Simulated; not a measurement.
# Cd2TeSe: the cost of one run

Code: an electronic-structure code. PAW datasets, plane waves. No spin polarisation and no zero-point or thermal motion.

## (1) Starting point

The unstrained cell was relaxed with r2SCAN; in each strained cell the atoms were relaxed again with r2SCAN. Names of k-points are those of the unstrained zone, where strain can split equivalent points. First state: no strain.

It is tetragonal, P-4m2 (No. 115); a = 4.496 Å, c = 6.324 Å in the conventional setting, 31.95 Å³ an atom. Near Cd stand 2 Se at 2.68 Å and 2 Te at 2.81 Å; near Te stand 4 Cd at 2.81 Å; near Se stand 4 Cd at 2.68 Å.

Structure file:

```
CELL_PARAMETERS angstrom
4.49565 0.00000 0.00000
0.00000 4.49565 0.00000
0.00000 0.00000 6.32411
ATOMIC_POSITIONS crystal
Cd 0.50000 0.00000 0.76782
Cd 0.00000 0.50000 0.23218
Te 0.00000 0.00000 0.50000
Se 0.50000 0.50000 0.00000
```

## (2) No strain: PBE

The input, input.yaml:

```yaml
crystal:
  lattice:
    - [4.495646251, 0.0, 0.0]
    - [0.0, 4.495646251, 0.0]
    - [0.0, 0.0, 6.3241106439]
  atoms:
    - { symbol: Cd, position: [0.5, 0.0, 0.7678224435] }
    - { symbol: Cd, position: [0.0, 0.5, 0.2321775565] }
    - { symbol: Te, position: [0.0, 0.0, 0.5] }
    - { symbol: Se, position: [0.5, 0.5, 0.0] }
kpoints:
  mp_grid: { grid: [6, 6, 4] }
  band_path:
    path:
      - [0.0, 0.0, 0.0]
      - [0.0, 0.5, 0.0]
      - [0.5, 0.5, 0.0]
      - [0.0, 0.0, 0.5]
      - [0.0, 0.5, 0.5]
      - [0.5, 0.5, 0.5]
    npoints: 1
hamiltonian:
  xc: pbe
scf:
  occupations: { method: fermi_dirac, width: 0.02 }
  n_extra_bands: 5
output:
  forces: true
  stress: true
  eigenvalues: true
```

The run is started by

```sh
$ dft run input.yaml --threads 4 --pin off --max-ram 4608MiB --backend cpu --events-out ev --progress --plain --runs-dir out
```

What time and memory should one allow on 4 threads of Intel Xeon Platinum 8259CL at 2.50GHz (Skylake/Cascade Lake), shared host?

About 5.1 s, with a peak of 0.55 GiB.
